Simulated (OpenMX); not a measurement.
The system is ZnPt.

```
Pt Zn
1.0
     2.86400    0.00000    0.00000
     0.00000    2.86400    0.00000
     0.00000    0.00000    3.51000
Pt Zn
1 1
Cartesian
  0.0000 0.0000 0.0000
  1.4320 1.4320 1.7550
```

```yaml
Program: OpenMX 3.8.5
Task: single point
Functional: PBE
Potentials_or_basis: OpenMX 2013 PBE set, Pt7.0-s3p2d2f1, Zn6.0H-s3p2d2, grid cutoff 500 Ry
k_mesh: 9 × 9 × 9
Occupations: fermi-dirac, width 0.05 eV
Spin: no spin polarisation
```

On this cell: pressure 4.3 GPa; largest force under 0.003 eV/Å; band gap on the k mesh none (metal or under the smearing width).

The same run follows on a disturbed copy (atoms moved at random, drawn with an rms of 0.05 Å):

```
Pt Zn
1.0
     2.86400    0.00000    0.00000
     0.00000    2.86400    0.00000
     0.00000    0.00000    3.51000
Pt Zn
1 1
Direct
  0.98336 0.00750 0.99367
  0.48172 0.48618 0.49809
```

Problem. What does the disturbed cell give?

Solution. The energy (extrapolated to zero smearing) moves by +5.0 meV/atom; pressure 4.7 GPa; largest force 0.325 eV/Å; band gap on the k mesh none (metal or under the smearing width).

Forces in eV/Å, atoms in the order of the input:
```
Pt  -0.026 -0.297  0.128
Zn   0.023  0.287 -0.138
```

Caveats: the basis of atomic orbitals isn't converged, which shifts pressures, moduli and gaps.

Time and hardware: of two timed runs behind this (PBE single point; inputs of 2 atoms), the shorter took 4.7 min of wall time and the longer 4.9 min, on one thread of Intel Xeon Platinum 8488C (Sapphire Rapids). Launch command: `openmx ZnPt.dat -nt 1 > ZnPt.std`. The hosts were shared with other jobs, which can slow a run.
